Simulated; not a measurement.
# BW2 (I4/mcm): further runs, part 2 of 2

## 4. Band structure, PBEsol

input.yaml reads:

```yaml
crystal:
  lattice:
    - [-2.784, 2.784, 2.372]
    - [2.784, -2.784, 2.372]
    - [2.784, 2.784, -2.372]
  atoms:
    - { symbol: W, position: [0.8308, 0.6692, 0.5] }
    - { symbol: W, position: [0.3308, 0.8308, 0.1616] }
    - { symbol: W, position: [0.1692, 0.3308, 0.5] }
    - { symbol: W, position: [0.6692, 0.1692, 0.8384] }
    - { symbol: B, position: [0.75, 0.75, 0.0] }
    - { symbol: B, position: [0.25, 0.25, 0.0] }
hamiltonian:
  xc: pbesol
  pseudopotentials: { kind: paw }
kpoints:
  mp_grid: { grid: [5, 5, 5] }
  band_path:
    path:
      - [[0.0, 0.0, 0.0], [0.0, 0.0, 0.5], [-0.5, 0.5, 0.5], [0.0, 0.0, 0.0], [0.4314808966, 0.4314808966, -0.4314808966], [0.25, 0.25, 0.25], [0.0, 0.5, 0.0], [-0.4314808966, 0.5685191034, 0.4314808966], [-0.5, 0.5, 0.5]]
      - [[0.0, 0.0, 0.5], [0.25, 0.25, 0.25]]
    npoints: 14
scf:
  occupations: { method: fermi_dirac, width: 0.05 }
  n_extra_bands: 15
output:
  forces: true
  stress: true
  eigenvalues: true
  fatbands: false
```

Potentials or basis: built-in PAW.

Run with:

```console
> dft run input.yaml --threads 2 --pin off --max-ram 5632MiB --backend cpu --events-out ev --progress --plain --runs-dir out
```

Output:

```text
Warning: RAYON_NUM_THREADS=2 ignored (pool sized by the plan → 2); use --threads N
scf.n_extra_bands = 15 over 31 filled bands (N_el = 62.0): the run solves 46 bands
Engine: dft, aarch64-unknown-linux-gnu
Pseudopotentials: kind: paw
Pseudopotential: W, paw, valence charge 14, recommended cutoff 420 eV (normal), W.paw
Pseudopotential: B, paw, valence charge 3, recommended cutoff 420 eV (normal), B.paw
Functional definition: PBEsol
  exchange = pbesol_x
  correlation = pbesol_c
Crystal: 6 atoms, lattice volume = 73.538 Å³
Basis set: ecut = 420 eV, 1463 PW (Γ), exchange–correlation on 64×64×64 points (8 copies of the dense FFT grid, shifted against one another)
Bands: 46, of which v1, the nominal top of the filled ones, is band 31 counted from 1 (30 counted from 0)
Symmetry: 16 space group operations
[... 48 lines left out ...]
  atom   3  W      0.11032765    -0.11032765    -0.00000000
  atom   4  W     -0.11032765    -0.11032765     0.00000000
  atom   5  B      0.00000000    -0.00000000     0.00000000
  atom   6  B      0.00000000     0.00000000     0.00000000
  max |Σ_I F_I| component: 6.94e-17 eV/Å
--- Stress (GPa, compression-positive) ---
       -3.867908       0.000000       0.000000
        0.000000      -3.867908       0.000000
        0.000000       0.000000      -2.374847
  P = ⅓ Tr σ = -3.3702 GPa (-33.702 kbar)
--- Band table (eV; the first three rows and the last of 18) ---
  k-point 0: bands = ["-52.4696", "-52.3840", "-52.3105", "-52.3105", "-17.0647", "-17.0392", "-17.0392", "-16.9673", "-16.9673", "-16.8426", "-16.7853", "-16.5321", "-16.4638", "-16.1544", "-16.1247", "-16.1247", "9.3179", "13.3032", "15.6391", "16.8541", "16.8541", "16.9986", "17.2983", "18.0925", "18.0925", "18.3398", "18.3398", "18.8445", "20.1384", "20.5126", "21.6279", "22.3512", "22.3512", "23.0149", "24.0045", "24.0045", "25.0235", "27.2884", "27.2884", "27.4106", "27.4472", "27.5910", "27.5910", "27.9647", "28.9615", "29.1490"]
  k-point 1: bands = ["-52.4581", "-52.3857", "-52.3206", "-52.3105", "-17.0814", "-17.0744", "-17.0398", "-16.9628", "-16.9511", "-16.7858", "-16.7097", "-16.5855", "-16.4054", "-16.2174", "-16.1678", "-16.1315", "9.7889", "13.5995", "14.9515", "16.0151", "16.9857", "17.4806", "17.5737", "17.8364", "17.9186", "18.1364", "18.4808", "18.6288", "20.3978", "20.6897", "21.5505", "21.5700", "21.6857", "23.7967", "24.1209", "24.9224", "25.2775", "25.9679", "26.6586", "26.7128", "26.8996", "27.4382", "28.0324", "28.9562", "29.0173", "29.1847"]
  k-point 2: bands = ["-52.4351", "-52.3866", "-52.3430", "-52.3106", "-17.1389", "-17.0407", "-16.9890", "-16.9346", "-16.8957", "-16.7759", "-16.7147", "-16.6444", "-16.3309", "-16.2985", "-16.2125", "-16.1482", "10.8716", "13.8542", "14.3033", "15.3768", "16.4336", "16.7534", "17.3267", "17.6947", "17.9079", "18.1745", "18.7357", "19.2276", "20.5917", "20.9039", "21.1171", "21.6786", "21.6918", "22.9952", "24.3477", "25.4867", "25.5410", "25.8013", "26.0054", "26.2782", "26.6618", "26.7665", "28.1505", "29.2533", "29.3267", "30.5876"]
  k-point 17: bands = ["-52.3987", "-52.3874", "-52.3553", "-52.3342", "-17.3250", "-17.1340", "-17.0569", "-16.8695", "-16.8692", "-16.7453", "-16.5355", "-16.5009", "-16.2995", "-16.2862", "-16.2579", "-16.2314", "12.1393", "13.9005", "14.6597", "14.6772", "15.3815", "16.6119", "17.2828", "17.8808", "18.0726", "18.8403", "18.8615", "19.0687", "19.8077", "20.5234", "20.9377", "21.5803", "22.3240", "22.4956", "23.0543", "23.4828", "24.4270", "24.6944", "24.7648", "25.7485", "27.2398", "28.2184", "28.2787", "30.1505", "30.8753", "31.4360"]
```

bands.tsv:

```text
[... 147 lines left out ...]
6.948002	-73.971319	-73.971319	-73.930229	-73.930229	-38.647483	-38.647483	-38.583973	-38.583973	-38.326955	-38.326955	-38.186071	-38.186071	-38.076675	-38.076675	-37.734049	-37.734049	-9.571788	-9.571788	-6.514776	-6.514776	-4.349347	-4.349347	-3.839105	-3.839105	-3.209004	-3.209004	-3.182739	-3.182739	-2.038348	-2.038348	0.128760	0.128760	1.503169	1.503169	2.624955	2.624955	3.850041	3.850041	4.398772	4.398772	4.892442	4.892442	6.704152	6.704152	8.171896	8.171896
```

It took 12 s on 2 threads of Arm Neoverse N1, shared host; peak memory 0.44 GiB.

What came out:

```
Free energy            : -41333.4246 eV
Pressure               : -3.4 GPa
Largest force          : 0.156 eV/Å
Band gap on the k mesh : none (metal or under the smearing width)
```

Forces in eV/Å, atoms in the order of the input:
```
W   -0.110  0.110  0.000
W    0.110  0.110  0.000
W    0.110 -0.110  0.000
W   -0.110 -0.110  0.000
B    0.000  0.000  0.000
B    0.000  0.000  0.000
```

Stress tensor (GPa, compression positive):
```
-3.87  0.00  0.00
 0.00 -3.87  0.00
 0.00  0.00 -2.37
```

Levels at the corners of the path, in eV from the Fermi level:
```tsv
point	band 28	band 29	band 30	band 31	band 32	band 33	band 34	band 35
Γ	-2.74	-1.44	-1.07	0.05	0.77	0.77	1.43	2.42
X	-2.20	-1.20	-0.52	-0.51	0.37	0.42	0.76	2.84
M	-1.88	-1.88	-1.84	-1.04	0.07	0.07	0.20	1.48
Γ	-2.74	-1.44	-1.07	0.05	0.77	0.77	1.43	2.42
Z	-1.85	-1.85	-1.30	-0.88	-0.33	-0.33	0.60	0.96
P	-3.18	-2.04	-2.04	0.13	0.13	1.50	1.50	2.62
N	-2.90	-1.68	-1.68	0.32	0.32	1.96	1.96	2.55
Z1	-1.85	-1.85	-1.30	-0.88	-0.33	-0.33	0.60	0.96
M	-1.88	-1.88	-1.84	-1.04	0.07	0.07	0.20	1.48
X	-2.20	-1.20	-0.52	-0.51	0.37	0.42	0.76	2.84
P	-3.18	-2.04	-2.04	0.13	0.13	1.50	1.50	2.62
```

Caveat: spin-orbit coupling is left out, which moves the levels of the heavy elements; the PAW data sets come from PBE, with cores solved anew for the run's functional, which leaves a small shift of forces and pressure.

## 5. The runs side by side

| level | gap on the mesh (eV) | pressure (GPa) | largest force (eV/Å) |
| --- | --- | --- | --- |
| LDA | none | -9.2 | 0.12 |
| PBE | none | 4.8 | 0.15 |
| PBEsol | none | -3.4 | 0.16 |

Alike in all rows: task band structure; potentials or basis built-in PAW; no spin polarisation; cell as given; k mesh 5 × 5 × 5; cutoff (eV) 420; smearing fermi-dirac 0.05 eV.

Every run on the cell as given and a fine mesh finds a metal. The pressure there spans -9.2 GPa (LDA) to 4.8 GPa (PBE); a positive pressure means that this level wants a larger cell, a negative one a smaller.

Caveats: spin-orbit coupling is left out, which moves the levels of the heavy elements; the PAW data sets come from PBE, with cores solved anew for the run's functional, which leaves a small shift of forces and pressure (some runs).

Total energies depend on the potentials used, so only differences within one code and one set of settings carry meaning.
